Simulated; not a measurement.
RbAlCl4, one structure, two calculations

Cell: a Materials Project structure (computed, not necessarily an observed phase).

Space group Pnma (No. 62); a = 11.2379, b = 7.0391, c = 9.2777 Å.

```csv
site,Wyckoff,site symmetry,x,y,z
Rb,4c,.m.,0.1812,0.2500,0.6611
Al,4c,.m.,0.0633,0.2500,0.1917
Cl9,4c,.m.,0.3902,0.2500,0.4030
Cl13,4c,.m.,0.2028,0.2500,0.0353
Cl17,8d,1,0.0824,0.0027,0.3254
```

One atom of each set is listed.

First run. The numbers come from a DFT calculation (PBE, plane waves and PAW, scalar-relativistic, 420 eV cutoff, Γ-centred 3×4×3 k-points, Fermi–Dirac smearing 0.02 eV).

```tsv
site	V_zz (10²¹ V/m²)	η
Rb	-1.21	0.87
Al	-0.37	0.31
Cl9	12.75	0.03
Cl13	12.03	0.04
Cl17	11.25	0.02
```

Second run. The same atoms and settings, except that the functional is r2SCAN and the cutoff is 500 eV.

Question: What does the second run give?

Answer: 

| site | V_zz | η | change of V_zz |
| --- | --- | --- | --- |
| Rb | -1.37 | 0.93 | -0.16 |
| Al | -0.37 | 0.29 | 0.00 |
| Cl9 | 11.88 | 0.04 | -0.87 |
| Cl13 | 11.26 | 0.05 | -0.77 |
| Cl17 | 10.58 | 0.01 | -0.67 |

The largest change of V_zz is on Cl9, from 12.75 to 11.88. In per cent, |V_zz| changes by +13 on Rb, -7 to -6 on Cl (all sites that start above 0.5).

Without spin–orbit coupling (the program notes it for Rb) the gradients can shift by some per cent, and by up to a factor of two, as the program warns.
For the second run: With these PAW files V_zz is typically within 2 to 3 % of all-electron values, but misses above 10 % occur on Al.

Cost: of two timed runs behind this (inputs of 24 atoms), the shorter took 2 min of wall time and the longer 3.5 min, on one thread of Arm Neoverse V1. Launch command: `dft run input.yaml --threads 1 --pin off --max-ram 2560MiB --backend cpu --events-out ev --progress --plain --runs-dir out`. The hosts were shared, and the program was a development build.
